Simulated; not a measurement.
The system is EuCd2Sb2.

```
Eu Sb Cd
1.0
     4.74392    0.00000    0.00000
    -2.37196    4.10836    0.00000
     0.00000    0.00000    7.70452
Eu Sb Cd
1 2 2
Direct
  0.00000 0.00000 0.00000
  0.33333 0.66667 0.24559
  0.66667 0.33333 0.75441
  0.33333 0.66667 0.63470
  0.66667 0.33333 0.36530
```

The cell is a database's computed one.

| Item | Value |
| --- | --- |
| Program | unnamed code |
| Task | relaxation of cell and atoms |
| Functional | PBEsol |
| Potentials or basis | built-in PAW |
| Cutoff | 420 eV (not typed: the program's choice for these potentials) |
| k mesh | 7 × 7 × 4 |
| Occupations | fermi-dirac, width 0.05 eV |
| Spin | collinear spin, ferromagnetic start |
| Starting moments | [7.0, 0.0, 0.0, 0.0, 0.0] μB |

At the start: volume 30.03 Å³/atom.

Q: How do energy, volume and symmetry change on relaxing?

A: It ends after 5 steps and the volume is 28.44 Å³/atom (-5.3 %); space group P-3m1 (No. 164, to 0.05 Å); moment 6.96 μB per cell.

The path:
```
step  energy change (eV)  largest force (eV/Å)  volume (Å³)
   1              0.0000                0.0179       150.16
   2             -0.0596                0.0617       141.11
   3             -0.0634                0.0288       142.18
   4             -0.0636                0.0041       142.18
   5             -0.0612                0.0041       142.18
```

Final structure:
```yaml
crystal:
  lattice:
    - [4.69908, 0.00000, 0.00000]
    - [-2.34954, 4.06952, 0.00000]
    - [0.00000, 0.00000, 7.43506]
  atoms:
    - { symbol: Eu, position: [0.00000, 0.00000, 0.00000] }
    - { symbol: Sb, position: [0.33333, 0.66667, 0.24041] }
    - { symbol: Sb, position: [0.66667, 0.33333, 0.75959] }
    - { symbol: Cd, position: [0.33333, 0.66667, 0.63706] }
    - { symbol: Cd, position: [0.66667, 0.33333, 0.36294] }
```

Caveat: the plane-wave basis is chosen anew once the cell has moved, so the energies of steps on either side of that aren't comparable; a cell with one magnetic atom can't hold antiferromagnetic order, which such compounds often take; without U or exact exchange the f levels are misplaced, which can close gaps and shift moments and volumes; the PAW data sets come from PBE, with cores solved anew for the run's functional, which leaves a small shift of forces and pressure.

The PBEsol cell relaxation behind this (5 atoms in its input) took 43 s of wall time on 2 threads of Intel Xeon 6975P-C (Granite Rapids), with a peak memory of 0.77 GiB. Launch command: `dft run input.yaml --threads 2 --pin off --max-ram 5632MiB --backend cpu --events-out ev --progress --plain --runs-dir out`. The host was shared, and the program was a development build.
